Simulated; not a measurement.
What does the program print for the nuclei with this input?

The cell is a computed structure from the Materials Project (it need not be an observed phase), taken as it stands.

```yaml
crystal:
  lattice:
    - [8.4191721465, 0.0, 0.0]
    - [-4.2095860733, 7.2912169577, 0.0]
    - [0.0, 0.0, 5.241443]
  atoms:
    - { symbol: Sr, position: [0.429784, 0.429784, 0.0] }
    - { symbol: Sr, position: [0.0, 0.570216, 0.0] }
    - { symbol: Sr, position: [0.570216, 0.0, 0.0] }
    - { symbol: Zn, position: [0.761477, 0.761477, 0.5] }
    - { symbol: Zn, position: [0.0, 0.238523, 0.5] }
    - { symbol: Zn, position: [0.238523, 0.0, 0.5] }
    - { symbol: Te, position: [0.0, 0.0, 0.0] }
    - { symbol: P, position: [0.3333333333, 0.6666666667, 0.454272] }
    - { symbol: P, position: [0.6666666667, 0.3333333333, 0.545728] }
    - { symbol: O, position: [0.90766, 0.778807, 0.209476] }
    - { symbol: O, position: [0.871147, 0.09234, 0.209476] }
    - { symbol: O, position: [0.221193, 0.128853, 0.209476] }
    - { symbol: O, position: [0.128853, 0.221193, 0.790524] }
    - { symbol: O, position: [0.09234, 0.871147, 0.790524] }
    - { symbol: O, position: [0.778807, 0.90766, 0.790524] }
    - { symbol: O, position: [0.3333333333, 0.6666666667, 0.748622] }
    - { symbol: O, position: [0.6666666667, 0.3333333333, 0.251378] }
    - { symbol: O, position: [0.514032, 0.688644, 0.336938] }
    - { symbol: O, position: [0.174612, 0.485968, 0.336938] }
    - { symbol: O, position: [0.311356, 0.825388, 0.336938] }
    - { symbol: O, position: [0.825388, 0.311356, 0.663062] }
    - { symbol: O, position: [0.485968, 0.174612, 0.663062] }
    - { symbol: O, position: [0.688644, 0.514032, 0.663062] }
kpoints:
  mp_grid: { grid: [4, 4, 5] }
scf:
  occupations: { method: fermi_dirac, width: 0.02 }
hamiltonian:
  xc: pbe
  pseudopotentials: { kind: paw }
output:
  forces: true
  stress: true
  populations: true
  efg:
    quadrupole_moments_barn: { Sr: 0.305, Zn: 0.122, O: -0.02558 }
    contact_densities: true
```

```sh
dft run input.yaml --threads 1 --pin off --max-ram 2560MiB --backend cpu --events-out ev --progress --plain --runs-dir out
```

Of the output, the block on the nuclei alone is shown; the set-up, the SCF iterations, energies, forces and stress are cut. One atom of each set with nearly equal values is shown.

```
--- PAW observables at the nuclei: V_zz in 10²¹ V/m², potentials from the cell's mean, atoms counted from 1 ---
  atom   1  Sr V_zz =    -4.343877   η = 0.3690   by run symmetry: allowed   C_q = -32.0355 MHz
            electrostatic potential = -5508.697849 V   contact ρ = 401061.886250 e/Å³
  atom   4  Zn V_zz =    -7.902160   η = 0.3127   by run symmetry: allowed   C_q = -23.3110 MHz
            electrostatic potential = -3943.654184 V   contact ρ = 166588.836846 e/Å³
  atom   7  Te V_zz =    -1.050614   η = 0.0000   by run symmetry: allowed
            electrostatic potential = -8643.609192 V   contact ρ = 1468627.200495 e/Å³
  atom   8  P  V_zz =    -1.278019   η = 0.0000   by run symmetry: allowed
            electrostatic potential = -1491.177966 V   contact ρ = 16008.271768 e/Å³
  atom  10  O  V_zz =   +10.314636   η = 0.5620   by run symmetry: allowed   C_q = -6.3798 MHz
            electrostatic potential = -623.116970 V   contact ρ = 2157.876580 e/Å³
  atom  16  O  V_zz =    +8.348557   η = 0.0000   by run symmetry: allowed   C_q = -5.1638 MHz
            electrostatic potential = -622.674940 V   contact ρ = 2156.829414 e/Å³
  atom  18  O  V_zz =    +8.730731   η = 0.2963   by run symmetry: allowed   C_q = -5.4001 MHz
            electrostatic potential = -622.569844 V   contact ρ = 2156.265642 e/Å³
```

Hardware: 1 thread of Intel Xeon Platinum 8488C (Sapphire Rapids) (x86_64; 64 cores open to the job, memory cap 2.5 GiB, no GPU), a shared host with a load of 0.6 a core. Wall time 90 s, CPU time 89 s, peak memory 0.9 GiB.

Without spin–orbit coupling the gradients at and beside Te can be off by some per cent, at some sites by more.
